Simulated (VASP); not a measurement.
A calculation with VASP 6.6.1 of CeAs (native input, structure from a POSCAR):

INCAR

```
PREC = Accurate ; ENCUT = 550
EDIFF = 1E-7 ; ISMEAR = 0
SIGMA = 0.02 ; LREAL = F
LASPH = T ; NELM = 100
ALGO = Normal ; ISIF = 2
LWAVE = F ; LCHARG = F
ISPIN = 2 ; MAGMOM = 1 0
LORBIT = 11 ; LMAXMIX = 6
GGA = PS ; NBANDS = 20
```

KPOINTS

```
regular mesh
0
Gamma
  8 8 8
```

POSCAR

```
CeAs
4.2851
    0.000000000000      0.707101351194      0.707101351194
    0.707101351194      0.000000000000      0.707101351194
    0.707101351194      0.707101351194      0.000000000000
Ce As
1 1
Direct
    0.0000000000      0.0000000000      0.0000000000
    0.5000000000      0.5000000000      0.5000000000
```

Potentials or basis: VASP PAW PBE potentials, release 64 (Ce_GW, As_GW).

Run with:

```console
$ cat potpaw_PBE.64/Ce_GW/POTCAR potpaw_PBE.64/As_GW/POTCAR > POTCAR
$ mpirun -np 1 vasp_std > vasp.out
```

Task: Write the same calculation in another form: ASE script, structure typed inline.

Result: As run:

Contents of run.py:

```python
from ase import Atoms
from ase.calculators.vasp import Vasp
from ase.dft.bandgap import bandgap

atoms = Atoms(
    ['Ce', 'As'],
    cell=[[0.0, 3.03, 3.03], [3.03, 0.0, 3.03], [3.03, 3.03, 0.0]],
    scaled_positions=[[0.0, 0.0, 0.0], [0.5, 0.5, 0.5]],
    pbc=True,
)
atoms.set_initial_magnetic_moments([1.0, 0.0])
calc = Vasp(
    directory='calc',
    xc='pbesol',
    pp='PBE',
    setups='gw',
    prec='Accurate',
    encut=550,
    ediff=1e-06,
    ismear=0,
    sigma=0.02,
    lreal=False,
    lasph=True,
    nelm=100,
    algo='Normal',
    isif=2,
    lwave=False,
    lcharg=True,
    ispin=2,
    lorbit=11,
    lmaxmix=6,
    lelf=True,
    lvhar=True,
    kpts=[8, 8, 8],
    gamma=True,
)
atoms.calc = calc

print('energy (eV):', atoms.get_potential_energy())
print('free energy (eV):', atoms.get_potential_energy(force_consistent=True))
print('forces (eV/A):')
print(atoms.get_forces())
print('stress (eV/A^3, Voigt):', atoms.get_stress())
print('Fermi level (eV):', calc.get_fermi_level())
print('moment (muB):', atoms.get_magnetic_moment())
print('site moments (muB):', atoms.get_magnetic_moments())
gap, top, bottom = bandgap(calc)
print('band gap (eV):', gap, 'from (spin, k, band)', top, 'to', bottom)
```

Potentials or basis: VASP PAW PBE potentials, release 64 (Ce_GW, As_GW).

Launch:

```bash
$ python run.py
```

Both were run:

|  | native input, structure from a POSCAR | ASE script, structure typed inline |
| --- | --- | --- |
| Pressure | -5.9 GPa | -6.0 GPa |
| Band gap on the k mesh | none (metal or under the smearing width) | none (metal or under the smearing width) |
| Net moment | 0.76 μB per cell | 0.76 μB per cell |
| Site moments | Ce +0.66; As -0.03 μB | Ce +0.66; As -0.03 μB |
| Valence electrons inside the program's atomic spheres | Ce 9.12; As 2.78 | Ce 9.12; As 2.78 |

Keys that steer only the numerical path or the files written may differ.

Caveat: the magnetic or orbital state may not be the lowest; the PAW data sets were made with another functional, which shifts forces and pressure a little; spin-orbit coupling is left out, which moves the levels of the heavy elements; without U or exact exchange the f levels are misplaced, which can close gaps and shift moments and volumes.

Time and hardware: of two timed runs behind this (PBEsol single point; inputs of 2 atoms), the shorter needed 50 s of wall time and the longer 62 s, on one MPI rank of Intel Xeon 6975P-C (Granite Rapids). The hosts were shared with other jobs, which can slow a run.
